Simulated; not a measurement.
# YbAs: what the smearing changes

One table from this session's results is given with a row withheld; the runs are named, their logs left out.

Method: DFT, r2SCAN, all-electron LAPW, scalar-relativistic.

## The system as given

It takes space group Fm-3m (No. 225, cubic). Conventional cell: a = 5.970 Å, b = 5.970 Å, c = 5.970 Å, α = 90.00°, β = 90.00°, γ = 90.00°. Around Yb (site symmetry m-3m) lie 6 As at 2.99 Å. As (site symmetry m-3m) has 6 Yb at 2.99 Å as nearest neighbours.

As a file:

```xyz
2
Lattice="0.0000 2.9851 2.9851 2.9851 0.0000 2.9851 2.9851 2.9851 0.0000" Properties=species:S:1:pos:R:3 pbc="T T T"
Yb    2.9851    2.9851    2.9851
As    0.0000    0.0000    0.0000
```

Structure from a Materials Project entry, not relaxed further.

Atoms are numbered in the order of the input: Yb1, As2.

Set-up of the first run:

File input.yaml:

```yaml
crystal:
  lattice:
    - [0.0, 2.985104, 2.985104]
    - [2.985104, 0.0, 2.985104]
    - [2.985104, 2.985104, 0.0]
  atoms:
    - { symbol: Yb, position: [0.5, 0.5, 0.5] }
    - { symbol: As, position: [0.0, 0.0, 0.0] }
kpoints:
  mp_grid: { grid: [11, 11, 11] }
scf:
  occupations: { method: fermi_dirac, width: 0.28 }
hamiltonian:
  xc: r2scan
  pseudopotentials: { kind: all_electron, lapw: { basis_error: 0.001 } }
output:
  forces: true
  stress: true
  eigenvalues: true
```

Command:

```sh
> dft run input.yaml --threads 1 --pin off --max-ram 3072MiB --backend cpu --events-out ev --progress --plain --runs-dir out
```

Among the steps run: With Fermi–Dirac smearing of 0.28 eV; With Fermi–Dirac smearing of 0.15 eV; With cold smearing of 0.15 eV; With Methfessel–Paxton smearing of 0.2 eV; With tetrahedron filling.

One of the session's tables, all rows but one given; the rest of the session is left out.

| smearing | energy from the first row (meV/atom) |
| --- | --- |
| Fermi–Dirac smearing of 0.28 eV | 0.00 |
| Fermi–Dirac smearing of 0.15 eV | 39.99 |
| cold smearing of 0.15 eV | ? |
| Methfessel–Paxton smearing of 0.2 eV | 47.69 |
| tetrahedron filling | 43.11 |

Estimate the missing values for cold smearing of 0.15 eV.

The run gave: energy from the first row (meV/atom): 46.92. In the column «energy from the first row (meV/atom)» it lies between tetrahedron filling (43.11) and Methfessel–Paxton smearing of 0.2 eV (47.69).

Energies are those extrapolated to zero smearing.

Limits of these values: No U acts on the open f shell, so these are results of the method and may differ from the real material's. Warnings in the runs' records: band table not solved further, tetrahedron derivatives may miss energy slope.

Time and hardware: 5 timed runs behind this (inputs of 2 atoms) needed 15 to 21 s of wall time each (median 17 s), on one thread of AMD EPYC 9R45 (Zen 5). The hosts were shared, and the program was a development build.
